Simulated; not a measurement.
Input, command and steps of a relaxation.

```yaml
crystal:
  lattice:
    - [4.0048518067, -3.9938969553, 0.0610550058]
    - [4.0048518067, 3.9938969553, 0.0610550058]
    - [-3.9341350451, 0.0, 3.9361139251]
  atoms:
    - { symbol: Ge, position: [0.2736244578, 0.2736244578, 0.4980711432] }
    - { symbol: Ge, position: [0.7263755422, 0.7263755422, 0.5019288568] }
    - { symbol: Pt, position: [0.2663111451, 0.7336888549, 0.5] }
    - { symbol: Pt, position: [0.7336888549, 0.2663111451, 0.5] }
    - { symbol: Pt, position: [0.7208534327, 0.7208534327, 0.0500319658] }
    - { symbol: Pt, position: [0.2791465673, 0.2791465673, 0.9499680342] }
    - { symbol: Pt, position: [0.8026379662, 0.1973620338, 0.0] }
    - { symbol: Pt, position: [0.1973620338, 0.8026379662, 0.0] }
basis:
  ecutwfc: 420
kpoints:
  mp_grid: { grid: [8, 8, 10] }
hamiltonian:
  xc: pbesol
scf:
  occupations: { method: gaussian, width: 0.1 }
output:
  forces: true
  stress: true
  eigenvalues: true
relax:
  adjacent_minimum: "off"
  f_tol: 0.01
  max_steps: 30
  cell: { stress_tol: 0.1, fix: [volume] }
```

```bash
dft run input.yaml --threads 2 --pin off --max-ram 5120MiB --backend cpu --events-out ev --progress --plain --runs-dir out
```

Theory: DFT PBEsol, scalar-relativistic, plane waves, PAW.

The volume is held at 1.06 times that of the relaxed cell.

Of 5 frames 4 are shown, positions in Å and forces in eV/Å; the SCF threshold varies from step to step. Steps run on the plane waves of an earlier cell, with a Pulay correction in the pressure. The basis is chosen afresh for the last frame, the zero of the energies, and at times for earlier ones too; energy and pressure step there, also at an unchanged geometry.

```xyz
8
Lattice="4.0049 -3.9939 0.0611 4.0049 3.9939 0.0611 -3.9341 0.0000 3.9361" Properties=species:S:1:pos:R:3:forces:R:3 pbc="T T T" step=1 free_energy_over_end_meV_per_atom=0.54 pressure_GPa=-11.67
Ge    0.2322    0.0000    1.9939    0.0321    0.0000   -0.0034
Ge    3.8434    0.0000    2.0643   -0.0321    0.0000    0.0034
Pt    2.0378    1.8667    2.0291    0.0000   -0.0544    0.0000
Pt    2.0378   -1.8667    2.0291    0.0000    0.0544    0.0000
Pt    5.5770    0.0000    0.2850   -0.0656    0.0000    0.0258
Pt   -1.5014    0.0000    3.7733    0.0656    0.0000   -0.0258
Pt    4.0049   -2.4174    0.0611    0.0000   -0.0603    0.0000
Pt    4.0049    2.4174    0.0611    0.0000    0.0603    0.0000
8
Lattice="4.0114 -3.9964 0.0648 4.0114 3.9964 0.0648 -3.9367 0.0000 3.9235" Properties=species:S:1:pos:R:3:forces:R:3 pbc="T T T" step=2 free_energy_over_end_meV_per_atom=0.12 pressure_GPa=-11.44
Ge    0.2436    0.0000    1.9889    0.0254    0.0000   -0.0001
Ge    3.8425    0.0000    2.0641   -0.0254    0.0000    0.0001
Pt    2.0430    1.8619    2.0265    0.0000    0.0003    0.0000
Pt    2.0430   -1.8619    2.0265    0.0000   -0.0003    0.0000
Pt    5.5748    0.0000    0.2950   -0.0122    0.0000    0.0326
Pt   -1.4888    0.0000    3.7580    0.0122    0.0000   -0.0326
Pt    4.0114   -2.4284    0.0648    0.0000   -0.0180    0.0000
Pt    4.0114    2.4284    0.0648    0.0000    0.0180    0.0000
8
Lattice="4.0140 -3.9970 0.0679 4.0140 3.9970 0.0679 -3.9361 0.0000 3.9173" Properties=species:S:1:pos:R:3:forces:R:3 pbc="T T T" step=3 free_energy_over_end_meV_per_atom=0.01 pressure_GPa=-11.28
Ge    0.2608    0.0000    1.9878    0.0116    0.0000    0.0074
Ge    3.8311    0.0000    2.0653   -0.0116    0.0000   -0.0074
Pt    2.0459    1.8650    2.0266    0.0000   -0.0194    0.0000
Pt    2.0459   -1.8650    2.0266    0.0000    0.0194    0.0000
Pt    5.5715    0.0000    0.3100    0.0052    0.0000   -0.0127
Pt   -1.4796    0.0000    3.7431   -0.0052    0.0000    0.0127
Pt    4.0140   -2.4362    0.0679    0.0000    0.0146    0.0000
Pt    4.0140    2.4362    0.0679    0.0000   -0.0146    0.0000
8
Lattice="4.0162 -3.9964 0.0691 4.0162 3.9964 0.0691 -3.9370 0.0000 3.9145" Properties=species:S:1:pos:R:3:forces:R:3 pbc="T T T" step=5 free_energy_over_end_meV_per_atom=0.00 pressure_GPa=-11.28
Ge    0.2628    0.0000    1.9882   -0.0024    0.0000    0.0002
Ge    3.8326    0.0000    2.0646    0.0024    0.0000   -0.0002
Pt    2.0477    1.8621    2.0264    0.0000    0.0023    0.0000
Pt    2.0477   -1.8621    2.0264    0.0000   -0.0023    0.0000
Pt    5.5767    0.0000    0.3118    0.0048    0.0000    0.0063
Pt   -1.4813    0.0000    3.7410   -0.0048    0.0000   -0.0063
Pt    4.0162   -2.4334    0.0691    0.0000    0.0012    0.0000
Pt    4.0162    2.4334    0.0691    0.0000   -0.0012    0.0000
```

The run took 89 s on 2 threads of AMD EPYC 9R45 96-Core Processor (Zen 5), with other jobs on the host, peak memory 1.5 GiB.

Spin–orbit coupling is left out, which can shift energies with elements as heavy as these.